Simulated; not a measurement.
## ZrPbO3: equation of state with PBEsol

ZrPbO3:

```
Pb Zr O
1.0
     4.20893    0.00000    0.00000
     0.00000    4.20893    0.00000
     0.00000    0.00000    4.20893
Pb Zr O
1 1 3
Direct
  0.50000 0.50000 0.50000
  0.00000 0.00000 0.00000
  0.00000 0.50000 0.00000
  0.00000 0.00000 0.50000
  0.50000 0.00000 0.00000
```

The cell is a database's computed one.

```yaml
Program: an electronic-structure code
Task: equation of state
Functional: PBEsol
Potentials_or_basis: all-electron LAPW, scalar-relativistic
Basis_error_allowed: 0.002 eV/atom
k_mesh: 6 × 6 × 6
Occupations: fermi-dirac, width 0.05 eV
Spin: no spin polarisation
```

The equilibrium volume is 14.20 Å³/atom and the bulk modulus is 169 GPa. The pressure derivative of the bulk modulus is 4.4.

Energy against volume, from the lowest point:
```csv
volume (Å³/atom),energy (meV/atom)
14.018,0.82
14.316,0.00
14.614,5.52
14.912,16.72
15.211,32.98
15.509,53.76
15.807,78.57
```

All runs of the series together: 55 s on 4 threads of Intel(R) Xeon(R) Platinum 8259CL CPU @ 2.50GHz (Skylake/Cascade Lake), with other jobs on the host.

Spin-orbit coupling is left out, which matters for the levels of Pb.
